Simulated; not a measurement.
Runs of the program on LaSe. The structure is cubic, space group Fm-3m (No. 225). Conventional cell: a = 6.060 Å, b = 6.060 Å, c = 6.060 Å, α = 90.00°, β = 90.00°, γ = 90.00°. La (site symmetry m-3m) has 6 Se at 3.03 Å as nearest neighbours. Se (site symmetry m-3m) is surrounded by 6 La at 3.03 Å.

```tsv
level	gap on the mesh (eV)	pressure (GPa)	relaxed volume (Å³/atom)
RPBE+D3(BJ)	-	0.0	(c)
RPBE+D4	none	0.0	27.66
PBEsol+D3(BJ)	-	0.0	(b)
BLYP+D4	none	0.0	28.41
revPBE+D4	none	0.0	(a)
PBEsol+D4	-	0.0	26.83
revPBE+D3(BJ)	none	0.0	27.12
BLYP+D3(BJ)	-	0.0	27.67
```

Alike in all rows: task relaxation of cell and atoms; potentials or basis built-in PAW; no spin polarisation; cell relaxed; k mesh 8 × 8 × 8; cutoff (eV) 420; smearing fermi-dirac 0.05 eV.

Question: Fill in the values left out.

Answer: (a) 27.60; (b) 26.30; (c) 22.36.

Caveats: the plane-wave basis is chosen anew once the cell has moved, so the energies of steps on either side of that aren't comparable; the PAW data sets come from PBE, with cores solved anew for the run's functional, which leaves a small shift of forces and pressure; pairwise dispersion overbinds metals, which lowers pressure and volume (some runs); the volume moved by over 15 % (some runs); the volume moved by -20 % from the deposited cell, more than functionals usually miss (some runs).

A k mesh can miss the band edges, and the runs leave out spin-orbit coupling on La, Se.

A gap of «none» marks a metal or a gap under the smearing width.

Runs at the PBE level aren't shown here.

Timing: 8 timed runs behind this (inputs of 2 atoms) needed 3.2 to 4.8 s of wall time each (median 4.3 s), on 2 threads of Arm Neoverse V2. Among them: BLYP+D3(BJ) cell relaxation, 3.2 s; RPBE+D4 cell relaxation, 3.6 s; PBEsol+D4 cell relaxation, 4.2 s; revPBE+D3(BJ) cell relaxation, 4.4 s; PBEsol+D3(BJ) cell relaxation, 4.7 s; RPBE+D3(BJ) cell relaxation, 4.8 s. Each time covers all that its run computed. The hosts were shared with other jobs. The program was a development build.
